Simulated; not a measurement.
Write the native input for the program that does the following.

- Task: relaxation of cell and atoms
- Functional: BLYP
- Dispersion: D4
- Potentials or basis: built-in PAW
- Cutoff: 420 eV (not typed: the program's choice for these potentials)
- k mesh: 10 × 10 × 9
- Occupations: fermi-dirac, width 0.05 eV
- Spin: no spin polarisation

The system is B2W.

```
CELL_PARAMETERS angstrom
3.02000 0.00000 0.00000
-1.51000 2.61540 0.00000
0.00000 0.00000 3.05000
ATOMIC_POSITIONS crystal
W 0.00000 0.00000 0.00000
B 0.66667 0.33333 0.50000
B 0.33333 0.66667 0.50000
```

These files were run (other wordings do the same):

input.yaml

```yaml
crystal:
  lattice:
    - [3.02, 0.0, 0.0]
    - [-1.51, 2.6153967194, 0.0]
    - [0.0, 0.0, 3.05]
  atoms:
    - { symbol: W, position: [0.0, 0.0, 0.0] }
    - { symbol: B, position: [0.6666666667, 0.3333333333, 0.5] }
    - { symbol: B, position: [0.3333333333, 0.6666666667, 0.5] }
hamiltonian:
  xc: blyp
  pseudopotentials: { kind: paw }
  dispersion: d4
kpoints:
  mp_grid: { grid: [10, 10, 9] }
scf:
  occupations: { method: fermi_dirac, width: 0.05 }
output:
  forces: true
  stress: true
  eigenvalues: true
relax:
  f_tol: 0.01
  max_steps: 40
  cell: { stress_tol: 0.05 }
```

Potentials or basis: built-in PAW.

The run is started by

```sh
$ dft run input.yaml --threads 2 --pin off --max-ram 5632MiB --backend cpu --events-out ev --progress --plain --runs-dir out
```

It gave:

```json
{
  "Relaxed volume": "8.70 Å³/atom",
  "Relaxed cell": "a = 2.983 Å, b = 2.983 Å, c = 3.387 Å, α = 90.00°, β = 90.00°, γ = 120.00°",
  "Space group after relaxing (to 0.05 Å)": "P6/mmm (No. 191)",
  "Energy gained by relaxing": "92.2 meV/atom",
  "Ionic steps": "9",
  "Pressure after relaxing": "0.0 GPa",
  "Band gap on the k mesh": "none (metal or under the smearing width)"
}
```

Caveat: the plane-wave basis is chosen anew once the cell has moved, so the energies of steps on either side of that aren't comparable; pairwise dispersion overbinds metals, which lowers pressure and volume; the PAW data sets come from PBE, with cores solved anew for the run's functional, which leaves a small shift of forces and pressure.

Run time: 37 s on 2 threads of Intel(R) Xeon(R) Processor @ 2.50GHz (Skylake/Cascade Lake), with other jobs on the host, peak memory 0.35 GiB.
